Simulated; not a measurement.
## Relaxing YSe

Computed with an electronic-structure code, DFT r2SCAN, scalar-relativistic, plane waves, PAW. (500 eV cutoff, 12×12×12 k-mesh, Gaussian smearing of 0.10 eV, no spin polarisation)

What was changed in YS: S → Se on all its sites, cell and atoms relaxed.

A cell with an odd number of electrons and no spin polarisation is a metal by construction and may be lower with spin.

Command:

```bash
dft run input.yaml --threads 1 --pin off --max-ram 2560MiB --backend cpu --events-out ev --progress --plain --runs-dir out
```

Input:

```yaml
crystal:
  lattice:
    - [0.0, 2.8587949692, 2.8587949692]
    - [2.8587949692, 0.0, 2.8587949692]
    - [2.8587949692, 2.8587949692, 0.0]
  atoms:
    - { symbol: "Y", position: [0.5, 0.5, 0.5] }
    - { symbol: Se, position: [0.0, 0.0, 0.0] }
basis:
  ecutwfc: 500
kpoints:
  mp_grid: { grid: [12, 12, 12] }
hamiltonian:
  xc: r2scan
scf:
  occupations: { method: gaussian, width: 0.1 }
output:
  forces: true
  stress: true
  eigenvalues: true
relax:
  adjacent_minimum: "off"
  f_tol: 0.01
  max_steps: 60
  cell: { stress_tol: 0.1 }
```

F is the free energy. Steps run on the plane waves of an earlier cell, but the last one, and at times one on the way, on a freshly chosen basis, so a repeated geometry can differ a little in energy.

At step 2 the energy rises: a step can overshoot before the optimiser corrects it.

Steps:

| step | F − F(1) (eV) | largest force component (eV/Å) | V (Å³/atom) | P (GPa) |
| --- | --- | --- | --- | --- |
| 1 | 0.0000 | 0.000 | 23.364 | 1.91 |
| 2 | 0.0043 | 0.000 | 24.562 | -2.24 |
| 3 | -0.0058 | 0.000 | 23.899 | -0.09 |
| 4 | -0.0059 | 0.000 | 23.899 | -0.09 |

Relaxed structure:

```xyz
2
Lattice="0.0000 2.8805 2.8805 2.8805 0.0000 2.8805 2.8805 2.8805 0.0000" Properties=species:S:1:pos:R:3 pbc="T T T"
Y     2.8805    2.8805    2.8805
Se    0.0000    0.0000    0.0000
```

The structure is cubic, space group Fm-3m (No. 225). Conventional cell: a = 5.761 Å, b = 5.761 Å, c = 5.761 Å, α = 90.00°, β = 90.00°, γ = 90.00°. Y (site symmetry m-3m) has 6 Se at 2.88 Å as nearest neighbours. Se (site symmetry m-3m) has 6 Y at 2.88 Å as nearest neighbours.

The run converged. Time: 32 s on 1 thread of Arm Neoverse V2 (shared host), peak memory 0.5 GiB.